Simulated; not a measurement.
Theory: DFT PBE, scalar-relativistic, plane waves, PAW. Settings: cutoff 420 eV, Γ-centred meshes spaced at most about 0.3 Å⁻¹, and about 0.25 Å⁻¹ or finer for metals (2π included), Gaussian smearing. No spin polarisation.

These are static total energies at zero pressure.

Compare these two cells of SiNi, each relaxed at this level.

A.

```
Si Ni
1.0
     4.51939    0.00000    0.00000
     0.00000    4.51939    0.00000
     0.00000    0.00000    4.51939
Si Ni
4 4
Direct
  0.84638 0.84638 0.84638
  0.65362 0.15362 0.34638
  0.34638 0.65362 0.15362
  0.15362 0.34638 0.65362
  0.14893 0.14893 0.14893
  0.35107 0.85107 0.64893
  0.64893 0.35107 0.85107
  0.85107 0.64893 0.35107
```

B.

```
Si Ni
1.0
     3.02120    0.00000    0.00000
     0.00000    3.28871    0.00000
     0.00000    0.00000    4.71217
Si Ni
2 2
Direct
  0.50000 0.50000 0.84280
  0.00000 0.00000 0.15720
  0.50000 0.50000 0.34206
  0.00000 0.00000 0.65794
```

Question: Which is lower in energy, and by how much?

Answer: B is lower, by 52 meV/atom. A has the FeSi (B20) type, space group P2_13 (No. 198), 11.5 Å³/atom and no gap on its mesh; B has space group Pmmn (No. 59), 11.7 Å³/atom and no gap. Counting Si atoms around Ni (those within 1.25 times the shortest such distance or 1.15 times the sum of covalent radii, 1.27 where that leaves under three), A has Ni 7 and B has Ni 6. Origin: A and B, each reached from a cell as deposited in COD. The lowest form computed isn't among them: it has the MnP type, space group Pnma (No. 62), 12.2 Å³/atom, is reached from a measured cell (COD) and lies 51 meV/atom below the best shown. Checks on B: no imaginary mode at Γ (other wave vectors untested).

A magnetic state wasn't ruled out in cells without spin, among them P2_13, Pmmn. Some structure types and database cells were kept out of the candidates from the start, so a known form may be missing.
